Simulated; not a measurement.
Input for the program (plane-wave DFT, PAW):

```yaml
crystal:
  lattice:
    - [4.0661370098, -4.0460247597, 0.0700013708]
    - [4.0661370098, 4.0460247597, 0.0700013708]
    - [-3.9859573162, 0.0, 3.9631414044]
  atoms:
    - { symbol: Ge, position: [0.2768636195, 0.2768636195, 0.4981150745] }
    - { symbol: Ge, position: [0.7231363805, 0.7231363805, 0.5018849255] }
    - { symbol: Pt, position: [0.2670324391, 0.7329675609, 0.5] }
    - { symbol: Pt, position: [0.7329675609, 0.2670324391, 0.5] }
    - { symbol: Pt, position: [0.7208330189, 0.7208330189, 0.0541891682] }
    - { symbol: Pt, position: [0.2791669811, 0.2791669811, 0.9458108318] }
    - { symbol: Pt, position: [0.8044549809, 0.1955450191, 0.0] }
    - { symbol: Pt, position: [0.1955450191, 0.8044549809, 0.0] }
basis:
  ecutwfc: 420
kpoints:
  mp_grid: { grid: [8, 8, 10] }
hamiltonian:
  xc: pbesol
scf:
  occupations: { method: gaussian, width: 0.1 }
output:
  forces: true
  stress: true
  eigenvalues: true
relax:
  adjacent_minimum: "off"
  f_tol: 0.01
  max_steps: 30
  cell: { stress_tol: 0.1, fix: [volume] }
```

Run as
```bash
dft run input.yaml --threads 2 --pin off --max-ram 5120MiB --backend cpu --events-out ev --progress --plain --runs-dir out
```

All numbers below come from DFT PBEsol, scalar-relativistic, plane waves, PAW.

Abridged output:

```
Pseudopotentials: kind: paw
Pseudopotential: Ge, paw, valence charge 14, recommended cutoff 420 eV (normal)
Pseudopotential: Pt, paw, valence charge 18, recommended cutoff 420 eV (normal)
Functional definition: PBEsol
Crystal: 8 atoms, lattice volume = 132.659 Å³
Basis set: ecut = 420 eV, 2625 PW (Γ), exchange–correlation on 80×80×80 points (8 copies of the dense FFT grid, shifted against one another)
Bands: 82, of which v1, the nominal top of the filled ones, is band 68 counted from 1 (67 counted from 0)
Symmetry: 4 space group operations
Space group: C2/m (ITA 12), of the structure as read, at distance tolerance 5.1e-5 Å
k-points: 186 of 640
Initial density: superposition of atomic densities (neutral atoms: chi_scale 0, normalization atom), corrected by the library's trained network
Initial wavefunctions: pseudopotential atomic-orbital guess
Functional: x = pbesol(κ = 0.804, μ = 0.12345679), c = pbesol(β = 0.046)
SCF iter   1: F=—  HF=-82811.971079 eV  |F-HF|=—  |Δ(HF+E_count)|=         —  Δρ=7.32e-3  dr2=5.04e-2  ethr=1.77e-3  ⟨swp⟩=5.3  Hψ=49599  notcnv=0  defer=463
SCF iter   2: F=—  HF=-82811.966054 eV  |F-HF|=—  |Δ(HF+E_count)|=   5.02e-3  Δρ=3.84e-3  dr2=1.31e-2  ethr=3.71e-5  ⟨swp⟩=2.1  Hψ=23427  notcnv=0  defer=465
SCF iter   3: F=—  HF=-82811.963950 eV  |F-HF|=—  |Δ(HF+E_count)|=   2.10e-3  Δρ=8.05e-4  dr2=6.42e-4  ethr=9.64e-6  ⟨swp⟩=2.0  Hψ=19460  notcnv=0  defer=465
SCF iter   4: F=—  HF=-82811.963708 eV  |F-HF|=—  |Δ(HF+E_count)|=   2.42e-4  Δρ=3.43e-4  dr2=1.45e-4  ethr=4.72e-7  ⟨swp⟩=2.0  Hψ=17455  notcnv=0  defer=465
SCF iter   5: F=—  HF=-82811.963692 eV  |F-HF|=—  |Δ(HF+E_count)|=   1.61e-5  Δρ=7.58e-5  dr2=1.37e-5  ethr=1.07e-7  ⟨swp⟩=2.6  Hψ=21705  notcnv=0  defer=465
SCF iter   6: F=—  HF=-82811.963695 eV  |F-HF|=—  |Δ(HF+E_count)|=   3.01e-6  Δρ=1.97e-5  dr2=8.81e-7  ethr=1.01e-8  ⟨swp⟩=2.0  Hψ=19346  notcnv=0  defer=465
SCF iter   7: F=-82811.963695 eV  HF=-82811.963695 eV  |F-HF|=2.89e-8  |Δ(HF+E_count)|=   2.46e-7  Δρ=5.06e-6  dr2=5.01e-8  ethr=7.35e-11  ⟨swp⟩=8.4  Hψ=62172  notcnv=0
SCF 1 converged in 7 iterations: F = -82811.963695 eV  dr2 = 5.01e-8
relax step   1: F+E_penalty+E_count = -82811.96369467 eV  Δ(F+E_penalty+E_count) = +0.000e0 eV  max|allowed force component| = 8.573e-2 eV/Å  Δτ_max = 0.0000 Å  P = -17.156 GPa  Ω = 132.659 Å³  fix = [volume]  reactions: volume -17.156 GPa (7 SCF iters, dr2 threshold 1.00e-7 eV, accepted)
Basis set: ecut = 420 eV, 2621 PW (Γ), exchange–correlation on 80×80×80 points (8 copies of the dense FFT grid, shifted against one another)
Initial density: handed on by an earlier stage of this run
Initial wavefunctions: those handed on with the density
SCF iter   1: F=—  HF=-82811.970933 eV  |F-HF|=—  |Δ(HF+E_count)|=         —  Δρ=2.16e-3  dr2=3.19e-3  ethr=2.63e-6  ⟨swp⟩=2.1  Hψ=62122  notcnv=0
SCF iter   2: F=—  HF=-82811.970358 eV  |F-HF|=—  |Δ(HF+E_count)|=   5.75e-4  Δρ=1.19e-3  dr2=1.11e-3  ethr=2.35e-6  ⟨swp⟩=1.0  Hψ=15252  notcnv=0
SCF iter   3: F=—  HF=-82811.970058 eV  |F-HF|=—  |Δ(HF+E_count)|=   2.99e-4  Δρ=1.74e-4  dr2=6.89e-5  ethr=8.16e-7  ⟨swp⟩=2.0  Hψ=22016  notcnv=0
SCF iter   4: F=—  HF=-82811.970040 eV  |F-HF|=—  |Δ(HF+E_count)|=   1.88e-5  Δρ=7.19e-5  dr2=1.21e-5  ethr=5.07e-8  ⟨swp⟩=2.0  Hψ=19548  notcnv=0
SCF iter   5: F=—  HF=-82811.970035 eV  |F-HF|=—  |Δ(HF+E_count)|=   4.59e-6  Δρ=2.84e-5  dr2=1.19e-6  ethr=8.86e-9  ⟨swp⟩=2.1  Hψ=22354  notcnv=0
SCF iter   6: F=-82811.970035 eV  HF=-82811.970035 eV  |F-HF|=5.91e-8  |Δ(HF+E_count)|=   2.42e-7  Δρ=7.05e-6  dr2=7.97e-8  ethr=3.38e-10  ⟨swp⟩=5.0  Hψ=55768  notcnv=0
SCF 2 converged in 6 iterations: F = -82811.970035 eV  dr2 = 7.97e-8
relax step   2: F+E_penalty+E_count = -82811.97003473 eV  Δ(F+E_penalty+E_count) = -6.340e-3 eV  max|allowed force component| = 4.069e-2 eV/Å  Δτ_max = 0.0190 Å  P = -16.824 GPa  Ω = 132.659 Å³  fix = [volume]  reactions: volume -16.824 GPa (6 SCF iters, dr2 threshold 4.59e-7 eV, accepted)
Basis set: ecut = 420 eV, 2617 PW (Γ), exchange–correlation on 80×80×80 points (8 copies of the dense FFT grid, shifted against one another)
SCF iter   1: F=—  HF=-82811.972515 eV  |F-HF|=—  |Δ(HF+E_count)|=         —  Δρ=2.39e-3  dr2=3.79e-3  ethr=2.71e-6  ⟨swp⟩=2.2  Hψ=56385  notcnv=0
SCF iter   2: F=—  HF=-82811.971800 eV  |F-HF|=—  |Δ(HF+E_count)|=   7.15e-4  Δρ=1.29e-3  dr2=1.23e-3  ethr=2.71e-6  ⟨swp⟩=1.0  Hψ=15252  notcnv=0
SCF iter   3: F=—  HF=-82811.971478 eV  |F-HF|=—  |Δ(HF+E_count)|=   3.22e-4  Δρ=1.36e-4  dr2=3.54e-5  ethr=9.04e-7  ⟨swp⟩=2.0  Hψ=23092  notcnv=0
SCF iter   4: F=—  HF=-82811.971468 eV  |F-HF|=—  |Δ(HF+E_count)|=   1.05e-5  Δρ=5.30e-5  dr2=3.84e-6  ethr=2.61e-8  ⟨swp⟩=2.0  Hψ=22537  notcnv=0
SCF iter   5: F=—  HF=-82811.971465 eV  |F-HF|=—  |Δ(HF+E_count)|=   2.84e-6  Δρ=2.10e-5  dr2=9.03e-7  ethr=2.82e-9  ⟨swp⟩=2.0  Hψ=17752  notcnv=0
SCF iter   6: F=-82811.971464 eV  HF=-82811.971465 eV  |F-HF|=8.16e-8  |Δ(HF+E_count)|=   1.46e-7  Δρ=6.77e-6  dr2=9.74e-8  ethr=7.61e-11  ⟨swp⟩=2.9  Hψ=52176  notcnv=0
SCF 3 converged in 6 iterations: F = -82811.971464 eV  dr2 = 9.74e-8
relax step   3: F+E_penalty+E_count = -82811.97146446 eV  Δ(F+E_penalty+E_count) = -1.430e-3 eV  max|allowed force component| = 1.657e-2 eV/Å  Δτ_max = 0.0210 Å  P = -16.610 GPa  Ω = 132.659 Å³  energy of the carried Pulay correction = -2.735e-17 eV  fix = [volume]  reactions: volume -16.610 GPa (6 SCF iters, dr2 threshold 1.03e-7 eV, accepted)
Basis set: ecut = 420 eV, 2613 PW (Γ), exchange–correlation on 80×80×80 points (8 copies of the dense FFT grid, shifted against one another)
SCF iter   1: F=—  HF=-82811.971656 eV  |F-HF|=—  |Δ(HF+E_count)|=         —  Δρ=3.87e-4  dr2=1.12e-4  ethr=8.80e-8  ⟨swp⟩=2.1  Hψ=57259  notcnv=0
SCF iter   2: F=—  HF=-82811.971649 eV  |F-HF|=—  |Δ(HF+E_count)|=   6.61e-6  Δρ=2.15e-4  dr2=3.53e-5  ethr=8.27e-8  ⟨swp⟩=1.0  Hψ=15253  notcnv=0
SCF iter   3: F=—  HF=-82811.971622 eV  |F-HF|=—  |Δ(HF+E_count)|=   2.72e-5  Δρ=2.48e-5  dr2=9.28e-7  ethr=2.60e-8  ⟨swp⟩=2.0  Hψ=20074  notcnv=0
SCF iter   4: F=—  HF=-82811.971624 eV  |F-HF|=—  |Δ(HF+E_count)|=   2.01e-6  Δρ=6.64e-6  dr2=9.11e-8  ethr=6.82e-10  ⟨swp⟩=2.0  Hψ=23405  notcnv=0
SCF iter   5: F=—  HF=-82811.971624 eV  |F-HF|=—  |Δ(HF+E_count)|=   2.41e-8  Δρ=3.18e-6  dr2=2.25e-8  ethr=6.70e-11  ⟨swp⟩=2.0  Hψ=18239  notcnv=0
SCF iter   6: F=-82811.971624 eV  HF=-82811.971624 eV  |F-HF|=2.21e-9  |Δ(HF+E_count)|=   1.10e-8  Δρ=1.23e-6  dr2=2.94e-9  ethr=1.26e-11  ⟨swp⟩=4.0  Hψ=44343  notcnv=0
SCF 4 converged in 6 iterations: F = -82811.971624 eV  dr2 = 2.94e-9
relax step   4: F+E_penalty+E_count = -82811.97162422 eV  Δ(F+E_penalty+E_count) = -1.598e-4 eV  max|allowed force component| = 4.357e-3 eV/Å  Δτ_max = 0.0034 Å  P = -16.624 GPa  Ω = 132.659 Å³  energy of the carried Pulay correction = -2.735e-17 eV  fix = [volume]  reactions: volume -16.624 GPa (6 SCF iters, dr2 threshold 1.72e-8 eV, accepted)
Initial wavefunctions: pseudopotential atomic-orbital guess (no wavefunctions were taken with the density)
SCF iter   1: F=—  HF=-82811.971565 eV  |F-HF|=—  |Δ(HF+E_count)|=         —  Δρ=2.08e-4  dr2=1.21e-6  ethr=8.36e-8  ⟨swp⟩=3.0  Hψ=85546  notcnv=0
SCF iter   2: F=—  HF=-82811.971590 eV  |F-HF|=—  |Δ(HF+E_count)|=   2.51e-5  Δρ=1.06e-4  dr2=3.12e-7  ethr=8.89e-10  ⟨swp⟩=2.0  Hψ=16522  notcnv=0
SCF iter   3: F=—  HF=-82811.971598 eV  |F-HF|=—  |Δ(HF+E_count)|=   8.68e-6  Δρ=5.68e-7  dr2=3.63e-10  ethr=2.29e-10  ⟨swp⟩=1.0  Hψ=15252  notcnv=0
SCF iter   4: F=-82811.971598 eV  HF=-82811.971598 eV  |F-HF|=1.46e-10  |Δ(HF+E_count)|=  6.26e-10  Δρ=2.17e-7  dr2=9.45e-11  ethr=1.00e-12  ⟨swp⟩=2.0  Hψ=25449  notcnv=0
SCF iter   5: F=-82811.971598 eV  HF=-82811.971598 eV  |F-HF|=1.46e-11  |Δ(HF+E_count)|=  4.37e-11  Δρ=1.14e-7  dr2=4.22e-11  ethr=1.00e-12  ⟨swp⟩=2.0  Hψ=17112  notcnv=0
SCF iter   6: F=-82811.971598 eV  HF=-82811.971598 eV  |F-HF|=1.46e-11  |Δ(HF+E_count)|=  1.46e-11  Δρ=3.78e-8  dr2=4.76e-12  ethr=1.00e-12  ⟨swp⟩=1.0  Hψ=15252  notcnv=0
SCF iter   7: F=-82811.971598 eV  HF=-82811.971598 eV  |F-HF|=1.46e-11  |Δ(HF+E_count)|=  2.91e-11  Δρ=9.07e-9  dr2=1.20e-13  ethr=1.00e-12  ⟨swp⟩=1.0  Hψ=15252  notcnv=0
SCF iter   8: F=-82811.971598 eV  HF=-82811.971598 eV  |F-HF|=2.91e-11  |Δ(HF+E_count)|=  1.46e-11  Δρ=1.93e-9  dr2=7.69e-15  ethr=1.00e-12  ⟨swp⟩=1.0  Hψ=31248  notcnv=0
SCF 5 converged in 8 iterations: F = -82811.971598 eV  dr2 = 7.69e-15
SCF converged after 8 iterations
Free energy (F): -82811.971598 eV
Harris-Foulkes:  -82811.971598 eV  (|F-HF|=2.91e-11)
Internal energy: -82811.962831 eV  (E = F + TS)
E sigma→0 (E₀):  -82811.967215 eV
Entropy (-TS):   -0.008768 eV (-1.096 meV/atom)
Fermi energy:    18.646217 eV
--- Per-component energies (eV) ---
  E_band       = -1279.347775
  E_kinetic    = 4040.630890
  E_local      = -13895.101648  (includes V_loc(G=0)·N_el)
  E_nonlocal   = 2061.408119
  E_hartree    = 5412.696800
  E_xc         = -1706.159819
  E_vxc        = -1936.351760  (∫ρ·V_xc dr)
  E_paw        = -59858.514293  (= ΣΔE_a)
  E_vpaw       = -2375.328653  (= ΣTr[D̂ρ^β])
  E_aug_tail   = 0.001681  (compensation charges beyond the density's cutoff)
  E_ewald      = -18870.482320
  E_core_change = 3.557760  (= ΣΔE_core)
  E_smearing   = -0.008768  (= −TS)
--- Forces (eV/Å), atoms counted from 1 ---
  atom   1  Ge    -0.00118558     0.00000000     0.00082791
  atom   2  Ge     0.00118558     0.00000000    -0.00082791
  atom   3  Pt     0.00000000     0.00154523     0.00000000
  atom   4  Pt     0.00000000    -0.00154523     0.00000000
  atom   5  Pt     0.00437195     0.00000000     0.00423445
  atom   6  Pt    -0.00437195     0.00000000    -0.00423445
  atom   7  Pt     0.00000000     0.00082937     0.00000000
  atom   8  Pt     0.00000000    -0.00082937     0.00000000
--- Stress (GPa, compression-positive) ---
      -16.626778       0.000000       0.005257
        0.000000     -16.630860       0.000000
        0.005257       0.000000     -16.613127
  P = ⅓ Tr σ = -16.6236 GPa (-166.236 kbar)
--- Band table (eV; the first three rows and the last of 186) ---
  k-point 0: bands = ["-79.6115", "-79.6042", "-79.6020", "-79.5981", "-79.5887", "-79.5872", "-33.9541", "-33.9454", "-33.9357", "-33.8920", "-33.8700", "-33.8610", "-33.8522", "-33.8514", "-33.7868", "-33.7788", "-33.7647", "-33.7541", "-33.6956", "-33.6751", "-33.6539", "-33.6533", "-33.6505", "-33.6352", "-6.3133", "-6.3100", "-6.3046", "-6.2952", "-6.2922", "-6.2904", "-6.2883", "-6.2853", "-6.2819", "-6.2756", "6.9698", "8.9207", "12.4037", "13.0372", "13.0705", "13.2611", "13.3726", "13.4054", "13.7809", "13.7846", "14.4540", "14.6027", "14.7681", "15.1004", "15.2466", "15.4152", "15.4456", "15.7326", "15.9589", "15.9703", "16.2346", "16.2382", "16.2412", "16.2781", "16.3814", "16.557 ...
  k-point 1: bands = ["-79.6111", "-79.6042", "-79.6021", "-79.5983", "-79.5887", "-79.5873", "-33.9520", "-33.9432", "-33.9327", "-33.8912", "-33.8686", "-33.8547", "-33.8541", "-33.8458", "-33.7893", "-33.7831", "-33.7650", "-33.7548", "-33.6969", "-33.6781", "-33.6559", "-33.6546", "-33.6505", "-33.6399", "-6.3131", "-6.3100", "-6.3043", "-6.2950", "-6.2919", "-6.2904", "-6.2879", "-6.2852", "-6.2815", "-6.2758", "7.0663", "8.9298", "12.4206", "12.9662", "13.0722", "13.2288", "13.3944", "13.4782", "13.7598", "13.7718", "14.4456", "14.5997", "14.7749", "14.8587", "15.2588", "15.2683", "15.3809", "15.6678", "15.8147", "15.9902", "16.0414", "16.0677", "16.2145", "16.3424", "16.4613", "16.695 ...
  k-point 2: bands = ["-79.6100", "-79.6041", "-79.6022", "-79.5991", "-79.5887", "-79.5876", "-33.9460", "-33.9375", "-33.9240", "-33.8891", "-33.8620", "-33.8551", "-33.8367", "-33.8361", "-33.7964", "-33.7943", "-33.7668", "-33.7566", "-33.7015", "-33.6855", "-33.6630", "-33.6583", "-33.6537", "-33.6491", "-6.3128", "-6.3101", "-6.3035", "-6.2945", "-6.2913", "-6.2904", "-6.2869", "-6.2851", "-6.2806", "-6.2763", "7.3452", "8.9583", "12.2967", "12.8100", "12.9921", "13.2894", "13.3983", "13.6346", "13.7759", "13.7783", "14.3003", "14.4558", "14.7054", "14.8055", "15.0675", "15.2397", "15.4622", "15.4717", "15.6297", "15.6931", "15.7919", "15.8644", "16.0723", "16.4242", "16.5540", "16.915 ...
  k-point 185: bands = ["-79.6055", "-79.6036", "-79.6035", "-79.6027", "-79.5894", "-79.5868", "-33.9534", "-33.9286", "-33.8882", "-33.8866", "-33.8592", "-33.8313", "-33.8216", "-33.8159", "-33.8148", "-33.7898", "-33.7634", "-33.7473", "-33.7165", "-33.7130", "-33.6896", "-33.6880", "-33.6689", "-33.6380", "-6.3092", "-6.3091", "-6.2986", "-6.2963", "-6.2909", "-6.2901", "-6.2871", "-6.2847", "-6.2780", "-6.2759", "8.4890", "8.9517", "11.2519", "12.1296", "12.3523", "13.2856", "13.3069", "13.4066", "13.5944", "14.1187", "14.3402", "14.6472", "14.6728", "14.9291", "14.9301", "15.2629", "15.2892", "15.3738", "15.5710", "15.5785", "15.5871", "15.9596", "16.0437", "16.0645", "16.1616", "16.6 ...
--- Relaxed structure (4 steps of the walk, 4 accepted, 1 SCFs on fresh bases) ---
  F+E_penalty+E_count = -82811.97159832 eV   max|allowed force component| = 4.372e-3 eV/Å   (the final SCF, on the basis selected at the relaxed cell)
  cell:  # Å, volume = 132.6586 Å³
    - [4.08189367, -4.04935415, 0.08008821]
    - [4.08189367, 4.04935415, 0.08008821]
    - [-3.99108041, 0.0, 3.93459071]
  atoms:
    - { symbol: Ge, position: [0.28106741, 0.28106741, 0.49794299] }
    - { symbol: Ge, position: [0.71893258, 0.71893258, 0.50205700] }
    - { symbol: Pt, position: [0.26796053, 0.73203946, 0.5] }
    - { symbol: Pt, position: [0.73203946, 0.26796053, 0.5] }
    - { symbol: Pt, position: [0.72043412, 0.72043412, 0.05970926] }
    - { symbol: Pt, position: [0.27956587, 0.27956587, 0.94029073] }
    - { symbol: Pt, position: [0.80696001, 0.19303998, 0.0] }
    - { symbol: Pt, position: [0.19303998, 0.80696001, 0.0] }
```

The relaxation met its thresholds.

It took 86 s on 2 threads of AMD EPYC 9R45 96-Core Processor (Zen 5), on a shared host, peak memory 1.5 GiB.

Spin–orbit coupling is left out, which can shift energies with elements as heavy as these.